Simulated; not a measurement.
# RbCaH3: one input, then a changed one

Structure from Materials Project entry mp-23949 (possibly hypothetical), not relaxed further.

First run: DFT, PBE, PAW with the program's default frozen-core files, fully relativistic files with spin-orbit coupling.

Command: `dft run input.yaml --threads 2 --pin off --max-ram 5120MiB --backend cpu --events-out ev --progress --plain --runs-dir out` The run took 15 s on 2 threads of Intel(R) Xeon(R) Processor @ 2.70GHz, with other jobs on the host, peak memory 0.62 GiB.

```yaml
crystal:
  lattice:
    - [4.52097295, 0.0, 0.0]
    - [0.0, 4.52097295, 0.0]
    - [0.0, 0.0, 4.52097295]
  atoms:
    - { symbol: Rb, position: [0.0, 0.0, 0.0] }
    - { symbol: Ca, position: [0.5, 0.5, 0.5] }
    - { symbol: H, position: [0.5, 0.0, 0.5] }
    - { symbol: H, position: [0.5, 0.5, 0.0] }
    - { symbol: H, position: [0.0, 0.5, 0.5] }
kpoints:
  mp_grid: { grid: [6, 6, 6] }
  band_path:
    path:
      - [0.0, 0.0, 0.0]
      - [0.0, 0.5, 0.0]
      - [0.5, 0.5, 0.0]
      - [0.0, 0.0, 0.0]
      - [0.5, 0.5, 0.5]
      - [0.0, 0.5, 0.0]
      - [0.5, 0.5, 0.5]
      - [0.5, 0.5, 0.0]
    npoints: 5
scf:
  occupations: { method: fermi_dirac, width: 0.03 }
hamiltonian:
  xc: pbe
  pseudopotentials: { kind: paw_fr }
output:
  forces: true
  stress: true
  eigenvalues: true
  efg: { contact_densities: true }
magnetization:
  noncollinear: true
  spin_orbit: true
```

Result: converged; pressure 0.30 GPa; gap on the k mesh 3.26 eV; 7 SCF iterations.

The input is then changed:

```diff
@@ -11,5 +11,5 @@
     - { symbol: H, position: [0.0, 0.5, 0.5] }
 kpoints:
-  mp_grid: { grid: [6, 6, 6] }
+  mp_grid: { grid: [9, 9, 9] }
   band_path:
     path:
@@ -36,3 +36,4 @@
   noncollinear: true
   spin_orbit: true
+accuracy: high
```

Question: What does the second run give?

Answer: It converged; energy at zero smearing 0.0 meV/atom from the first run; pressure 0.30 GPa; gap on the k mesh 3.38 eV (the mesh can miss the band edges); 9 SCF iterations.

The results part of its log:

```
SCF 1 converged in 9 iterations: F = -5134.298526 eV  dr2 = 8.98e-12
  greatest PAW one-centre occupation: 0.995 electrons in one spin orbital (limit 2), on the Ca atom at site 1 (counted from 0), in its partial waves of l = 0
NSCF: frozen V_eff on 36 k-points
SCF converged after 9 iterations
Magnetization: |M| = 0.0000 μB,  M = (+0.0000, +0.0000, +0.0000) μB
Absolute magnetization: 0.0000 μB (∫|m|)
  site 0: m = (+0.0000, +0.0000, +0.0000) μB, |m| = 0.0000 μB  (R = 1.32 Å)
  site 1: m = (+0.0000, +0.0000, +0.0000) μB, |m| = 0.0000 μB  (R = 0.93 Å)
  site 2: m = (+0.0000, +0.0000, +0.0000) μB, |m| = 0.0000 μB  (R = 0.93 Å)
  site 3: m = (+0.0000, +0.0000, +0.0000) μB, |m| = 0.0000 μB  (R = 0.93 Å)
  site 4: m = (+0.0000, +0.0000, +0.0000) μB, |m| = 0.0000 μB  (R = 0.93 Å)
Free energy (F): -5134.298526 eV
Harris-Foulkes:  -5134.298526 eV  (|F-HF|=1.18e-11)
Internal energy: -5134.298526 eV  (E = F + TS)
E sigma→0 (E₀):  -5134.298526 eV
Fermi energy:    3.809606 eV
--- Per-component energies (eV) ---
  E_band       = -257.986466
  E_kinetic    = 510.977727
  E_local      = -1409.615366  (includes V_loc(G=0)·N_el)
  E_nonlocal   = 240.743764
  E_hartree    = 423.487917
  E_xc         = -295.502219
  E_vxc        = -343.784583  (∫ρ·V_xc dr)
  E_paw        = -3478.273750  (= ΣΔE_a)
  E_vpaw       = -103.280534  (= ΣTr[D̂ρ^β])
  E_aug_tail   = -0.003374  (compensation charges beyond the density's cutoff)
  E_ewald      = -1126.113225
  E_smearing   = -0.000000  (= −TS)
  E_closure    = -0.000000  (closes the sum)
  Σ components = -5134.298526   (vs F -5134.298526, Δ=0.00e0)
--- Forces (eV/Å), atoms counted from 1 ---
  atom   1  Rb     0.00000000    -0.00000000    -0.00000000
  atom   2  Ca     0.00000000     0.00000000     0.00000000
  atom   3  H      0.00000000     0.00000000     0.00000000
  atom   4  H      0.00000000     0.00000000     0.00000000
  atom   5  H      0.00000000    -0.00000000     0.00000000
  max |Σ_I F_I| component: 4.91e-29 eV/Å
--- Stress (GPa, compression-positive) ---
        0.303075       0.000000       0.000000
        0.000000       0.303075       0.000000
        0.000000      -0.000000       0.303075
  P = ⅓ Tr σ = 0.3031 GPa (3.031 kbar)
--- PAW observables at the nuclei: V_zz in 10²¹ V/m², potentials from the cell's mean, atoms counted from 1 ---
  atom   1  Rb V_zz =    -0.000000   η = 0.0000   by run symmetry: forbidden
            electrostatic potential = -5303.739057 V   contact ρ = 362382.882510 e/Å³
  atom   2  Ca V_zz =    -0.000000   η = 0.0000   by run symmetry: forbidden
            electrostatic potential = -2210.828082 V   contact ρ = 41262.782720 e/Å³
  atom   3  H  V_zz =    +0.407786   η = 0.0000   by run symmetry: allowed
            electrostatic potential = -40.654895 V   contact ρ = 2.780348 e/Å³
  atom   4  H  V_zz =    +0.407786   η = 0.0000   by run symmetry: allowed
            electrostatic potential = -40.654895 V   contact ρ = 2.780348 e/Å³
  atom   5  H  V_zz =    +0.407786   η = 0.0000   by run symmetry: allowed
            electrostatic potential = -40.654895 V   contact ρ = 2.780348 e/Å³
--- Band table (eV; the first three rows and the last of 35) ---
  k-point 0: bands = ["-36.3553", "-36.3553", "-23.1402", "-23.1402", "-17.6256", "-17.6256", "-17.2483", "-17.2483", "-17.2483", "-17.2483", "-7.7989", "-7.7989", "-6.9189", "-6.9189", "-6.9189", "-6.9189", "-0.5948", "-0.5948", "1.7346", "1.7346", "1.7346", "1.7346", "8.3361", "8.3361", "8.3361", "8.3361", "8.3480", "8.3480", "9.6440", "9.6440", "9.6800", "9.6800"]
  k-point 1: bands = ["-36.3552", "-36.3552", "-23.1395", "-23.1395", "-17.6267", "-17.6267", "-17.2508", "-17.2508", "-17.2481", "-17.2481", "-7.8052", "-7.8052", "-6.9360", "-6.9360", "-6.9173", "-6.9173", "-0.4931", "-0.4931", "1.7513", "1.7513", "1.7596", "1.7596", "8.2649", "8.2649", "8.2751", "8.2751", "8.3713", "8.3713", "9.1393", "9.1393", "9.4340", "9.4340"]
  k-point 2: bands = ["-36.3549", "-36.3549", "-23.1377", "-23.1377", "-17.6294", "-17.6294", "-17.2568", "-17.2568", "-17.2476", "-17.2476", "-7.8223", "-7.8223", "-6.9768", "-6.9768", "-6.9133", "-6.9133", "-0.2088", "-0.2088", "1.7610", "1.7610", "1.8249", "1.8249", "8.1037", "8.1037", "8.1196", "8.1196", "8.4535", "8.4535", "8.4962", "8.4962", "8.9087", "8.9087"]
  k-point 34: bands = ["-36.3524", "-36.3524", "-23.1220", "-23.1220", "-17.6523", "-17.6523", "-17.2771", "-17.2771", "-17.2771", "-17.2771", "-7.9060", "-7.9060", "-7.0484", "-7.0484", "-7.0475", "-7.0475", "1.8343", "1.8343", "1.9157", "1.9157", "1.9298", "1.9298", "6.5511", "6.5511", "6.6666", "6.6666", "6.7101", "6.7101", "8.2196", "8.2196", "8.6863", "8.6863"]
```
